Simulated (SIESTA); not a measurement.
# NbRu3 (P-6m2) in SIESTA: notebook, part 2 of 2

SIESTA 5.4.2. Earlier steps stand in the parts before.

### 3 Single point, LDA, 14.13 Å³/atom

NbRu3.fdf reads:

```
SystemName                      NbRu3
SystemLabel                     NbRu3
NumberOfSpecies                 2
NumberOfAtoms                   4
%block ChemicalSpeciesLabel
  1  44 Ru
  2  41 Nb
%endblock ChemicalSpeciesLabel

LatticeConstant                 1.0 Ang
%block LatticeVectors
     2.7184106875     0.0000000000     0.0000000000
    -1.3592053437     2.3542127133     0.0000000000
     0.0000000000     0.0000000000     8.8292711473
%endblock LatticeVectors
AtomicCoordinatesFormat         Fractional
%block AtomicCoordinatesAndAtomicSpecies
     0.3333333333     0.6666666667     0.2350940000  1  Ru
     0.3333333333     0.6666666667     0.7649060000  1  Ru
     0.0000000000     0.0000000000     0.0000000000  1  Ru
     0.0000000000     0.0000000000     0.5000000000  2  Nb
%endblock AtomicCoordinatesAndAtomicSpecies

%block kgrid.MonkhorstPack
   11   0   0  0.0
    0  11   0  0.0
    0   0   3  0.0
%endblock kgrid.MonkhorstPack
XC.Functional                   LDA
XC.Authors                      PW92
PAO.BasisSize                   DZP
PAO.EnergyShift                 0.003 Ry
Mesh.Cutoff                     800 Ry
OccupationFunction              FD
ElectronicTemperature           0.05 eV
MaxSCFIterations                120
SCF.MustConverge                false
SCF.Mixer.Method                Pulay
SCF.Mixer.Weight                0.25
SCF.Mixer.History               8
SCF.DM.Tolerance                5.0e-05
SCF.H.Tolerance                 1.0e-03 eV
WriteForces                     true
Charge.Mulliken                 end
%block PAO.Basis
  Ru 5
  n=4 0 2
    3.003 0.000
  n=5 0 2
    8.463 0.000
  n=4 1 2
    3.442 0.000
  n=5 1 1
    8.463
  n=4 2 2
    5.937 0.000
  Nb 5
  n=4 0 2
    3.366 0.000
  n=5 0 2
    9.041 0.000
  n=4 1 2
    3.905 0.000
  n=5 1 1
    9.041
  n=4 2 2
    7.312 0.000
%endblock PAO.Basis
```

Potentials or basis: PseudoDojo 0.4 standard (LDA files), DZP (energy shift 0.003 Ry; two zetas on semicore shells).

Launch:

```console
siesta < NbRu3.fdf > NbRu3.out 2>&1
```

NbRu3.out:

```text
Version         : 5.4.2

[... 6 lines left out ...]
 NOTE: Please see the manual for full details and compatibility measures.

reinit: Reading from standard input
reinit: Dumping input in INPUT_TMP.38453
************************** Dump of input data file ****************************
SystemName                      NbRu3
SystemLabel                     NbRu3
NumberOfSpecies                 2
NumberOfAtoms                   4
%block ChemicalSpeciesLabel
  1  44 Ru
  2  41 Nb
%endblock ChemicalSpeciesLabel
LatticeConstant                 1.0 Ang
%block LatticeVectors
     2.7184106875     0.0000000000     0.0000000000
    -1.3592053437     2.3542127133     0.0000000000
     0.0000000000     0.0000000000     8.8292711473
%endblock LatticeVectors
AtomicCoordinatesFormat         Fractional
%block AtomicCoordinatesAndAtomicSpecies
     0.3333333333     0.6666666667     0.2350940000  1  Ru
     0.3333333333     0.6666666667     0.7649060000  1  Ru
     0.0000000000     0.0000000000     0.0000000000  1  Ru
     0.0000000000     0.0000000000     0.5000000000  2  Nb
%endblock AtomicCoordinatesAndAtomicSpecies
%block kgrid.MonkhorstPack
   11   0   0  0.0
    0  11   0  0.0
    0   0   3  0.0
%endblock kgrid.MonkhorstPack
XC.Functional                   LDA
XC.Authors                      PW92
PAO.BasisSize                   DZP
PAO.EnergyShift                 0.003 Ry
Mesh.Cutoff                     800 Ry
OccupationFunction              FD
ElectronicTemperature           0.05 eV
MaxSCFIterations                120
SCF.MustConverge                false
SCF.Mixer.Method                Pulay
[... 770 lines left out ...]
siesta:         Fermi =      -5.535743

siesta: Atomic forces (eV/Ang):
siesta:      1    0.000000   -0.000000    0.109047
siesta:      2    0.000000   -0.000000   -0.109047
siesta:      3   -0.000000    0.000000   -0.000000
siesta:      4    0.000000    0.000000    0.000000
siesta: ----------------------------------------
siesta:    Tot    0.000000   -0.000000    0.000000

siesta: Stress tensor (static) (eV/Ang**3):
siesta:    -0.017065    0.000000    0.000000
siesta:     0.000000   -0.017065    0.000000
siesta:     0.000000    0.000000   -0.024193

siesta: Cell volume =         56.504837 Ang**3

siesta: Pressure (static):
siesta:                Solid            Molecule  Units
siesta:           0.00021174          0.00024451  Ry/Bohr**3
siesta:           0.01944101          0.02245022  eV/Ang**3
siesta:          31.14792719         35.96922349  kBar

Basis Enthalpy Calculation:
    Basis Pressure for species 1(Ru) :      0.2000000 GPa
    Basis Pressure for species 2(Nb) :      0.2000000 GPa

    Orbital volume contribution        =           5.913785 eV
    (Free)E + p_basis*V_orbitals       =       -9944.849489 eV
    (Free)Eharris+ p_basis*V_orbitals  =       -9944.849490 eV

mulliken: Atomic and Orbital Populations:

Species: Ru
Atom  Qatom  Qorb
               4s      4s      5s      5s      4py     4pz     4px     4py
               4pz     4px     5py     5pz     5px     4dxy    4dyz    4dz2
               4dxz    4dx2-y2 4dxy    4dyz    4dz2    4dxz    4dx2-y2
   1 16.028   1.812   0.043   0.133   0.462   1.920   1.920   1.920   0.075
              0.079   0.075   0.221   0.157   0.221   1.575   1.542   1.656

              1.542   1.575  -0.185  -0.147  -0.236  -0.147  -0.185
   2 16.028   1.812   0.043   0.133   0.462   1.920   1.920   1.920   0.075
              0.079   0.075   0.221   0.157   0.221   1.575   1.542   1.656

              1.542   1.575  -0.185  -0.147  -0.236  -0.147  -0.185
   3 15.996   1.829   0.042  -0.076   0.578   1.920   1.923   1.920   0.074
              0.075   0.074   0.220   0.198   0.220   1.591   1.630   1.613

              1.630   1.591  -0.208  -0.203  -0.231  -0.203  -0.208

Species: Nb
Atom  Qatom  Qorb
               4s      4s      5s      5s      4py     4pz     4px     4py
               4pz     4px     5py     5pz     5px     4dxy    4dyz    4dz2
               4dxz    4dx2-y2 4dxy    4dyz    4dz2    4dxz    4dx2-y2
   4 12.949   1.800   0.047  -0.011   0.554   1.914   1.912   1.914   0.057
              0.073   0.057   0.178   0.239   0.178   0.954   0.890   0.857

              0.890   0.954  -0.085  -0.147  -0.045  -0.147  -0.085

mulliken: Qtot =       61.000

Mulliken Atomic Populations:
Atom #   charge [q] valence [e]  Species
     1    -0.027653   16.027653  Ru
     2    -0.027653   16.027653  Ru
     3     0.004329   15.995671  Ru
     4     0.050977   12.949023  Nb
 Total     0.000000

Job completed
```

It took 3.2 min on 1 thread of Intel Xeon 6975P-C (Granite Rapids), shared host; peak memory 0.64 GiB.

What came out:

| Property | Result |
| --- | --- |
| Free energy | -9950.7633 eV |
| Pressure | 3.1 GPa |
| Largest force | 0.109 eV/Å |
| Band gap on the k mesh | none (metal or under the smearing width) |

Caveat: the basis of atomic orbitals isn't converged, which shifts pressures, moduli and gaps.

### 4 Single point, LDA, 14.43 Å³/atom

Edit NbRu3.fdf of step 3 so:

```diff
@@ -11,5 +11,5 @@
 %block LatticeVectors
-     2.7184106875     0.0000000000     0.0000000000
-    -1.3592053437     2.3542127133     0.0000000000
-     0.0000000000     0.0000000000     8.8292711473
+     2.7375550554     0.0000000000     0.0000000000
+    -1.3687775277     2.3707922223     0.0000000000
+     0.0000000000     0.0000000000     8.8914511618
 %endblock LatticeVectors
```

Launch:

```console
siesta NbRu3.fdf > NbRu3.out 2>&1
```

Run time: 3.1 min. Hardware: 1 thread of Intel Xeon 6975P-C (Granite Rapids), shared host; peak memory 0.64 GiB.

It converged, with:

* Free energy: -9950.7617 eV
* Pressure: -3.3 GPa
* Largest force: 0.004 eV/Å
* Band gap on the k mesh: none (metal or under the smearing width)

Caveat: the basis of atomic orbitals isn't converged, which shifts pressures, moduli and gaps.

### 5 Single point, LDA, 14.73 Å³/atom

Edit NbRu3.fdf of step 4 so:

```diff
@@ -11,5 +11,5 @@
 %block LatticeVectors
-     2.7375550554     0.0000000000     0.0000000000
-    -1.3687775277     2.3707922223     0.0000000000
-     0.0000000000     0.0000000000     8.8914511618
+     2.7564353421     0.0000000000     0.0000000000
+    -1.3782176710     2.3871430302     0.0000000000
+     0.0000000000     0.0000000000     8.9527734525
 %endblock LatticeVectors
```

Launch:

```console
siesta < NbRu3.fdf > NbRu3.out 2>&1
```

It took 2.9 min on 1 thread of Intel Xeon 6975P-C (Granite Rapids), shared host; peak memory 0.62 GiB.

The run converged. Its results:

```yaml
Free_energy: -9950.7149 eV
Pressure: -9.1 GPa
Largest_force: 0.086 eV/Å
Band_gap_on_the_k_mesh: none (metal or under the smearing width)
```

Caveat: the basis of atomic orbitals isn't converged, which shifts pressures, moduli and gaps.

### 6 Single point, LDA, 15.03 Å³/atom

Edit NbRu3.fdf of step 5 so:

```diff
@@ -11,5 +11,5 @@
 %block LatticeVectors
-     2.7564353421     0.0000000000     0.0000000000
-    -1.3782176710     2.3871430302     0.0000000000
-     0.0000000000     0.0000000000     8.9527734525
+     2.7750604702     0.0000000000     0.0000000000
+    -1.3875302351     2.4032728643     0.0000000000
+     0.0000000000     0.0000000000     9.0132670000
 %endblock LatticeVectors
```

Potentials or basis: PseudoDojo 0.4 standard (LDA files), DZP (energy shift 0.003 Ry; two zetas on semicore shells).

Launch:

```console
siesta < NbRu3.fdf > NbRu3.out 2>&1
```

Run time: 3.1 min. Hardware: 1 thread of Intel Xeon 6975P-C (Granite Rapids), shared host; peak memory 0.62 GiB.

The run converged. Its results:

| Quantity | Value |
| --- | --- |
| Free energy | -9950.6280 eV |
| Pressure | -14.0 GPa |
| Largest force | 0.164 eV/Å |
| Band gap on the k mesh | none (metal or under the smearing width) |

Caveat: the basis of atomic orbitals isn't converged, which shifts pressures, moduli and gaps.

### 7 Single point, LDA, 15.33 Å³/atom

Edit NbRu3.fdf of step 6 so:

```diff
@@ -11,5 +11,5 @@
 %block LatticeVectors
-     2.7750604702     0.0000000000     0.0000000000
-    -1.3875302351     2.4032728643     0.0000000000
-     0.0000000000     0.0000000000     9.0132670000
+     2.7934388897     0.0000000000     0.0000000000
+    -1.3967194449     2.4191890425     0.0000000000
+     0.0000000000     0.0000000000     9.0729592495
 %endblock LatticeVectors
```

Launch:

```console
siesta NbRu3.fdf > NbRu3.out 2>&1
```

Wall time 2.8 min (1 thread of Intel Xeon 6975P-C (Granite Rapids), shared host); peak memory 0.61 GiB.

Results (log left out):

| Item | Value |
| --- | --- |
| Free energy | -9950.5055 eV |
| Pressure | -18.4 GPa |
| Largest force | 0.230 eV/Å |
| Band gap on the k mesh | none (metal or under the smearing width) |

Caveat: the basis of atomic orbitals isn't converged, which shifts pressures, moduli and gaps.

### 8 Single point, LDA, 15.63 Å³/atom

Edit NbRu3.fdf of step 7 so:

```diff
@@ -11,5 +11,5 @@
 %block LatticeVectors
-     2.7934388897     0.0000000000     0.0000000000
-    -1.3967194449     2.4191890425     0.0000000000
-     0.0000000000     0.0000000000     9.0729592495
+     2.8115786116     0.0000000000     0.0000000000
+    -1.4057893058     2.4348985024     0.0000000000
+     0.0000000000     0.0000000000     9.1318762202
 %endblock LatticeVectors
```

Launch:

```console
siesta < NbRu3.fdf > NbRu3.out 2>&1
```

Run time: 3.4 min. Hardware: 1 thread of Intel Xeon 6975P-C (Granite Rapids), shared host; peak memory 0.6 GiB.

Results (log left out):

* Free energy: -9950.3516 eV
* Pressure: -22.4 GPa
* Largest force: 0.295 eV/Å
* Band gap on the k mesh: none (metal or under the smearing width)

Caveat: the basis of atomic orbitals isn't converged, which shifts pressures, moduli and gaps.

### 9 Single point, LDA, 15.93 Å³/atom

Edit NbRu3.fdf of step 8 so:

```diff
@@ -11,5 +11,5 @@
 %block LatticeVectors
-     2.8115786116     0.0000000000     0.0000000000
-    -1.4057893058     2.4348985024     0.0000000000
-     0.0000000000     0.0000000000     9.1318762202
+     2.8294872384     0.0000000000     0.0000000000
+    -1.4147436192     2.4504078282     0.0000000000
+     0.0000000000     0.0000000000     9.1900426051
 %endblock LatticeVectors
```

Potentials or basis: PseudoDojo 0.4 standard (LDA files), DZP (energy shift 0.003 Ry; two zetas on semicore shells).

Launch:

```console
siesta NbRu3.fdf > NbRu3.out 2>&1
```

It took 2.6 min on 1 thread of Intel Xeon 6975P-C (Granite Rapids), shared host; peak memory 0.59 GiB.

Results (log left out):

| Item | Value |
| --- | --- |
| Free energy | -9950.1700 eV |
| Pressure | -25.9 GPa |
| Largest force | 0.348 eV/Å |
| Band gap on the k mesh | none (metal or under the smearing width) |

Caveat: the basis of atomic orbitals isn't converged, which shifts pressures, moduli and gaps.

### 10 Equation of state, LDA

Potentials or basis: PseudoDojo 0.4 standard (LDA files), DZP (energy shift 0.003 Ry; two zetas on semicore shells).

This step only gathers the single runs of the series.

What came out:

```yaml
Equilibrium_volume: 14.27 Å³/atom
Bulk_modulus_at_fixed_shape_and_positions: 305 GPa
Pressure_derivative_of_the_bulk_modulus: 4.8
```

Energy against volume, from the lowest point:
```csv
volume (Å³/atom),energy (meV/atom)
14.126,0.00
14.427,0.40
14.727,12.10
15.028,33.83
15.328,64.44
15.629,102.91
15.930,148.32
```

Caveat: the cell was scaled at fixed shape and fractional positions, which overstates the stiffness of a crystal with free parameters, most of all of layers and chains; the basis of atomic orbitals isn't converged, which shifts pressures, moduli and gaps.

### 11 Band structure, PBEsol

Edit NbRu3.fdf of step 9 so:

```diff
@@ -11,5 +11,5 @@
 %block LatticeVectors
-     2.8294872384     0.0000000000     0.0000000000
-    -1.4147436192     2.4504078282     0.0000000000
-     0.0000000000     0.0000000000     9.1900426051
+     2.7750604702     0.0000000000     0.0000000000
+    -1.3875302351     2.4032728643     0.0000000000
+     0.0000000000     0.0000000000     9.0132670000
 %endblock LatticeVectors
@@ -28,4 +28,4 @@
 %endblock kgrid.MonkhorstPack
-XC.Functional                   LDA
-XC.Authors                      PW92
+XC.Functional                   GGA
+XC.Authors                      PBEsol
 PAO.BasisSize                   DZP
@@ -44,2 +44,17 @@
 Charge.Mulliken                 end
+BandLinesScale                  ReciprocalLatticeVectors
+%block BandLines
+    1    0.000000   0.000000   0.000000  \Gamma
+   13    0.500000   0.000000   0.000000  M
+    7    0.333333   0.333333   0.000000  K
+   15    0.000000   0.000000   0.000000  \Gamma
+    3    0.000000   0.000000   0.500000  A
+   13    0.500000   0.000000   0.500000  L
+    7    0.333333   0.333333   0.500000  H
+   15    0.000000   0.000000   0.500000  A
+    1    0.500000   0.000000   0.500000  L
+    3    0.500000   0.000000   0.000000  M
+    1    0.333333   0.333333   0.000000  K
+    3    0.333333   0.333333   0.500000  H
+%endblock BandLines
 %block PAO.Basis
@@ -49,3 +64,3 @@
   n=5 0 2
-    8.463 0.000
+    8.548 0.000
   n=4 1 2
@@ -53,5 +68,5 @@
   n=5 1 1
-    8.463
+    8.548
   n=4 2 2
-    5.937 0.000
+    5.925 0.000
   Nb 5
@@ -60,3 +75,3 @@
   n=5 0 2
-    9.041 0.000
+    9.113 0.000
   n=4 1 2
@@ -64,3 +79,3 @@
   n=5 1 1
-    9.041
+    9.113
   n=4 2 2
```

Potentials or basis: PseudoDojo 0.4 standard (PBEsol files), DZP (energy shift 0.003 Ry; two zetas on semicore shells).

Launch:

```console
siesta < NbRu3.fdf > NbRu3.out 2>&1
```

It took 3.3 min on 1 thread of Intel Xeon 6975P-C (Granite Rapids), shared host; peak memory 0.62 GiB.

It converged, with:

| Property | Result |
| --- | --- |
| Free energy | -9939.3137 eV |
| Pressure | -9.1 GPa |
| Largest force | 0.103 eV/Å |
| Band gap on the k mesh | none (metal or under the smearing width) |

Forces in eV/Å, atoms in the order of the input:
```
Ru   0.000  0.000 -0.103
Ru   0.000  0.000  0.103
Ru   0.000  0.000  0.000
Nb   0.000  0.000  0.000
```

Stress tensor (GPa, compression positive):
```
-9.06  0.00  0.00
 0.00 -9.06  0.00
 0.00  0.00 -9.23
```

Levels at the corners of the path, in eV from the Fermi level:
| point | band 27 | band 28 | band 29 | band 30 | band 31 | band 32 | band 33 | band 34 |
| --- | --- | --- | --- | --- | --- | --- | --- | --- |
| Γ | -1.86 | -1.86 | -1.52 | -0.86 | -0.86 | -0.18 | -0.18 | 0.96 |
| M | -0.94 | -0.82 | 0.43 | 0.66 | 1.19 | 1.45 | 1.63 | 1.64 |
| K | -1.69 | -1.26 | -0.90 | -0.47 | 0.46 | 1.10 | 1.56 | 1.78 |
| Γ | -1.86 | -1.86 | -1.52 | -0.86 | -0.86 | -0.18 | -0.18 | 0.96 |
| A | -1.87 | -1.87 | -0.85 | -0.85 | -0.58 | 0.05 | 0.23 | 0.23 |
| L | -1.18 | -0.41 | 0.95 | 0.96 | 1.17 | 1.52 | 1.64 | 1.64 |
| H | -1.74 | -1.23 | -0.93 | -0.07 | 0.91 | 1.12 | 1.16 | 1.61 |
| A | -1.87 | -1.87 | -0.85 | -0.85 | -0.58 | 0.05 | 0.23 | 0.23 |
| L | -1.18 | -0.41 | 0.95 | 0.96 | 1.17 | 1.52 | 1.64 | 1.64 |
| M | -0.94 | -0.82 | 0.43 | 0.66 | 1.19 | 1.45 | 1.63 | 1.64 |
| K | -1.69 | -1.26 | -0.90 | -0.47 | 0.46 | 1.10 | 1.56 | 1.78 |
| H | -1.74 | -1.23 | -0.93 | -0.07 | 0.91 | 1.12 | 1.16 | 1.61 |

Caveat: the basis of atomic orbitals isn't converged, which shifts pressures, moduli and gaps.

### 12 For comparison

An earlier run on the cell as given: functional PBEsol; potentials or basis PseudoDojo 0.4 standard (PBEsol files); basis DZP (energy shift 0.003 Ry; two zetas on semicore shells); grid cutoff 800 Ry; energy shift 0.003 Ry; k mesh 11 × 11 × 3; occupations fermi-dirac, width 0.05 eV; no spin polarisation.

- Pressure: -9.1 GPa
- Largest force: 0.103 eV/Å
- Band gap on the k mesh: none (metal or under the smearing width)

### 13 The runs side by side

```csv
task,level,potentials or basis,gap on the mesh (eV),pressure (GPa),largest force (eV/Å)
band structure,LDA,"PseudoDojo 0.4 standard (LDA files), DZP (energy shift 0.003 Ry; two zetas on semicore shells)",none,-14.0,0.16
equation of state,LDA,"PseudoDojo 0.4 standard (LDA files), DZP (energy shift 0.003 Ry; two zetas on semicore shells)",-,-,-
band structure,PBEsol,"PseudoDojo 0.4 standard (PBEsol files), DZP (energy shift 0.003 Ry; two zetas on semicore shells)",none,-9.1,0.10
single point,PBEsol,"PseudoDojo 0.4 standard (PBEsol files), DZP (energy shift 0.003 Ry; two zetas on semicore shells)",none,-9.1,0.10
```

Alike in all rows: no spin polarisation; cell as given; k mesh 11 × 11 × 3; smearing fermi-dirac 0.05 eV; grid cutoff 800 Ry; energy shift 0.003 Ry.

Caveats: the basis of atomic orbitals isn't converged, which shifts pressures, moduli and gaps; the cell was scaled at fixed shape and fractional positions, which overstates the stiffness of a crystal with free parameters, most of all of layers and chains (some runs).

Absolute energies hang on the potentials; compare differences alone.
